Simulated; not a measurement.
A plane-wave DFT run (scalar-relativistic PAW potentials unless the input names others): input and command.

```yaml
crystal:
  lattice:
    - [3.8097285869, 0.0, 0.0]
    - [0.0, 3.8097285869, 0.0]
    - [0.0, 0.0, 3.8097285869]
  atoms:
    - { symbol: Al, position: [0.0, 0.5, 0.5] }
    - { symbol: Al, position: [0.5, 0.0, 0.5] }
    - { symbol: Al, position: [0.5, 0.5, 0.0] }
    - { symbol: Cu, position: [0.0, 0.0, 0.0] }
basis:
  ecutwfc: 500
kpoints:
  mp_grid: { grid: [12, 12, 12] }
hamiltonian:
  xc: r2scan
scf:
  occupations: { method: gaussian, width: 0.1 }
  max_iter: 100
output:
  forces: true
  eigenvalues: true
  stress: true
total_charge: 0.5
```

```bash
dft run input.yaml --threads 1 --pin off --max-ram 2560MiB --backend cpu --events-out ev --progress --plain --runs-dir out
```

Abridged log:
```
Basis set: ecut = 500 eV, 1365 PW (Γ), exchange–correlation on 120×120×120 points (64 copies of the dense FFT grid, shifted against one another)
Bands: 18, of which v1, the nominal top of the filled ones, is band 14 counted from 1 (13 counted from 0)
Symmetry: 48 space group operations
k-points: 84 of 1728
SCF iter   1: F=—  HF=-8262.263791 eV  |F-HF|=—  |Δ(HF+E_count)|=         —  Δρ=1.98e-1  dr2=1.62e1  dr2_τ=3.34e-2  ethr=1.77e-3  ⟨swp⟩=6.0  Hψ=7940  notcnv=0
SCF iter   2: F=—  HF=-8259.129241 eV  |F-HF|=—  |Δ(HF+E_count)|=    3.13e0  Δρ=9.25e-2  dr2=1.95e0  dr2_τ=7.05e-2  ethr=1.77e-3  ⟨swp⟩=3.9  Hψ=4804  notcnv=0  defer=39
SCF iter   3: F=—  HF=-8258.231442 eV  |F-HF|=—  |Δ(HF+E_count)|=   8.98e-1  Δρ=5.02e-2  dr2=1.69e0  dr2_τ=3.38e-3  ethr=1.77e-3  ⟨swp⟩=3.1  Hψ=4010  notcnv=0  defer=31
SCF iter   4: F=—  HF=-8258.021770 eV  |F-HF|=—  |Δ(HF+E_count)|=   2.10e-1  Δρ=5.08e-2  dr2=7.78e-1  dr2_τ=2.84e-3  ethr=1.77e-3  ⟨swp⟩=2.1  Hψ=3179  notcnv=0  defer=37
SCF iter   5: F=—  HF=-8258.067039 eV  |F-HF|=—  |Δ(HF+E_count)|=   4.53e-2  Δρ=1.98e-2  dr2=3.10e-1  dr2_τ=3.95e-4  ethr=1.77e-3  ⟨swp⟩=2.0  Hψ=3145  notcnv=0  defer=32
SCF iter   6: F=—  HF=-8258.156117 eV  |F-HF|=—  |Δ(HF+E_count)|=   8.91e-2  Δρ=3.94e-2  dr2=8.24e-1  dr2_τ=2.67e-3  ethr=1.13e-3  ⟨swp⟩=1.9  Hψ=2196  notcnv=0  defer=33  recentre
SCF iter   7: F=—  HF=-8258.069540 eV  |F-HF|=—  |Δ(HF+E_count)|=   8.66e-2  Δρ=2.62e-2  dr2=3.49e-1  dr2_τ=1.06e-3  ethr=1.13e-3  ⟨swp⟩=1.9  Hψ=2006  notcnv=0  defer=33
SCF iter   8: F=—  HF=-8258.012547 eV  |F-HF|=—  |Δ(HF+E_count)|=   5.70e-2  Δρ=1.28e-3  dr2=1.28e-3  dr2_τ=2.45e-5  ethr=1.13e-3  ⟨swp⟩=2.0  Hψ=2378  notcnv=0  defer=35
SCF iter   9: F=—  HF=-8258.012415 eV  |F-HF|=—  |Δ(HF+E_count)|=   1.32e-4  Δρ=5.45e-4  dr2=1.66e-4  dr2_τ=6.76e-7  ethr=4.64e-6  ⟨swp⟩=2.1  Hψ=2153  notcnv=0  defer=35
SCF iter  10: F=—  HF=-8258.012393 eV  |F-HF|=—  |Δ(HF+E_count)|=   2.20e-5  Δρ=1.75e-5  dr2=1.50e-7  dr2_τ=1.32e-8  ethr=6.04e-7  ⟨swp⟩=2.3  Hψ=2112  notcnv=0  defer=35
SCF iter  11: F=—  HF=-8258.012394 eV  |F-HF|=—  |Δ(HF+E_count)|=   1.11e-6  Δρ=1.29e-5  dr2=6.16e-8  dr2_τ=3.12e-10  ethr=3.64e-10  ⟨swp⟩=6.9  Hψ=7448  notcnv=0
SCF iter  12: F=-8258.012394 eV  HF=-8258.012394 eV  |F-HF|=2.50e-8  |Δ(HF+E_count)|=   6.56e-9  Δρ=7.50e-6  dr2=2.08e-8  dr2_τ=1.01e-10  ethr=2.24e-10  ⟨swp⟩=1.9  Hψ=5080  notcnv=0
SCF 1 converged in 12 iterations: F = -8258.012394 eV  dr2 = 2.08e-8
SCF converged after 12 iterations
Free energy (F): -8258.012394 eV
Harris-Foulkes:  -8258.012394 eV  (|F-HF|=2.50e-8)
Internal energy: -8258.007084 eV  (E = F + TS)
E sigma→0 (E₀):  -8258.009739 eV
Entropy (-TS):   -0.005310 eV (-1.327 meV/atom)
Fermi energy:    10.865168 eV
--- Forces (eV/Å), atoms counted from 1 ---
  atom   1  Al     0.00000000     0.00000000     0.00000000
  atom   2  Al     0.00000000     0.00000000     0.00000000
  atom   3  Al     0.00000000     0.00000000     0.00000000
  atom   4  Cu     0.00000000     0.00000000     0.00000000
--- Stress (GPa, compression-positive) ---
       13.980468       0.000000       0.000000
        0.000000      13.980468       0.000000
        0.000000       0.000000      13.980468
  P = ⅓ Tr σ = 13.9805 GPa (139.805 kbar)
```

**Question.** Find the fault.

**Answer.** The fault is a net charge on a solid that should be neutral, 0.5 electrons a cell too few, offset by a uniform background, so that energy and pressure hang on that convention (total_charge: not typed → 0.5, the first being the value of the sound run). Setting it back cures it. The run converged all the same, with a total energy on another zero, pressure 13.98 GPa (with the neutralising background of the charged cell), largest force 0.000 eV/Å, no gap on the mesh, so convergence alone doesn't show that an input is right. A reference run from the same start on usual settings converged with pressure 7.44 GPa, largest force 0.000 eV/Å, no gap on the mesh.

It took 33 s on 1 thread of AMD EPYC 7571 (shared host), peak memory 0.56 GiB.